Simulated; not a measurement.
Property card for ScAg4

Theory: DFT PBEsol, scalar-relativistic, plane waves, PAW.

Plane waves to 420 eV, a k mesh through Γ of 10×10×10 on the computed 5-atom cell and Gaussian smearing (0.10 eV); no spin polarisation.

The structure is relaxed at this level of theory with its symmetry kept. Whether it is the stable form of this composition wasn't checked.

Space group I4/m (No. 87). a = 6.523 Å, b = 6.523 Å, c = 4.038 Å, α = 90.00°, β = 90.00°, γ = 90.00°
```json
{"atom": "Sc", "site": "2a", "symmetry": "4/m..", "x": "0.0000", "y": "0.0000", "z": "0.0000"}
{"atom": "Ag", "site": "8h", "symmetry": "m..", "x": "0.1993", "y": "0.4005", "z": "0.0000"}
```

| Quantity | Value |
| --- | --- |
| Space group | I4/m (No. 87) |
| Volume per atom | 115.9 bohr³ |
| Formation energy from the elements' standard states (uncorrected) | -0.234 eV/atom |
| Kohn–Sham band gap | none (metal) |
| Density of states at the Fermi level | 1.78 states/eV per cell |
| Löwdin character within 0.5 eV of the Fermi level | Sc 3d 48 %, Ag 5s 13 %, Ag 4d 9 %, Sc 4s 7 %, unprojected 22 % |
| Bulk modulus | 113 GPa |
| Its pressure derivative | 5.2 |
| Bader charges (e) | Sc (1 in the cell) 1.51, Ag (4 in the cell) -0.38 |

Time and hardware: 8 of the runs behind this needed 1.3 s to 3.3 min of wall time each (median 75 s), on 1 to 4 threads of Arm Neoverse V1 (where recorded). Some hosts were shared with other jobs. The program was a development build.
